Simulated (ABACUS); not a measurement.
A run of ABACUS 3.10.1:

INPUT

```
INPUT_PARAMETERS
suffix              GaAs
calculation         nscf
basis_type          lcao
pseudo_dir          ./
orbital_dir         ./
symmetry            -1
dft_functional      pbe
ecutwfc             100.0
pseudo_rcut         10
nspin               4
nbands              80
ks_solver           genelpa
smearing_method     fd
smearing_sigma      0.00367493
scf_thr             1e-07
scf_nmax            100
mixing_type         broyden
mixing_beta         0.4
noncolin            0
lspinorb            1
init_chg            file
out_band            1
```

File STRU:

```
ATOMIC_SPECIES
As 74.9216 As.upf
Ga 69.7230 Ga.upf

NUMERICAL_ORBITAL
As_confined-atom_7au_2s2p2d.orb
Ga_confined-atom_8au_2s2p2d.orb

LATTICE_CONSTANT
1.8897261246

LATTICE_VECTORS
3.9935904400 0.0000000000 0.0000000000
-1.9967952200 3.4585507734 0.0000000000
0.0000000000 0.0000000000 6.5861091900

ATOMIC_POSITIONS
Direct

As
0.0
2
0.6666666667 0.3333333333 0.8740159000 1 1 1
0.3333333333 0.6666666667 0.3740159000 1 1 1

Ga
0.0
2
0.6666666667 0.3333333333 0.4999841000 1 1 1
0.3333333333 0.6666666667 0.9999841000 1 1 1
```

File KPT:

```
K_POINTS
12
Line
0.00000000 0.00000000 0.00000000 10 // G
0.50000000 0.00000000 0.00000000 10 // M
0.33333333 0.33333333 0.00000000 10 // K
0.00000000 0.00000000 0.00000000 10 // G
0.00000000 0.00000000 0.50000000 10 // A
0.50000000 0.00000000 0.50000000 10 // L
0.33333333 0.33333333 0.50000000 10 // H
0.00000000 0.00000000 0.50000000 1 // A
0.50000000 0.00000000 0.50000000 10 // L
0.50000000 0.00000000 0.00000000 1 // M
0.33333333 0.33333333 0.00000000 10 // K
0.33333333 0.33333333 0.50000000 1 // H
```

Potentials or basis: PseudoDojo NC FR 0.4 PBE standard, DZP LCAO (the cutoffs set its grid).

Run with:

```console
$ OMP_NUM_THREADS=1 mpirun -np 4 abacus > log
```

Hardware: 4 MPI ranks on AMD EPYC 7R43 64-Core Processor (Zen 3), on a shared host.

Estimate the wall time of this run.

Run time: 3.9 s on 4 MPI ranks on AMD EPYC 7R43 64-Core Processor (Zen 3) (shared host), peak memory 0.68 GiB a rank. Counts: scf iterations 1, k points 93, bands 80, basis 144, ranks 4.
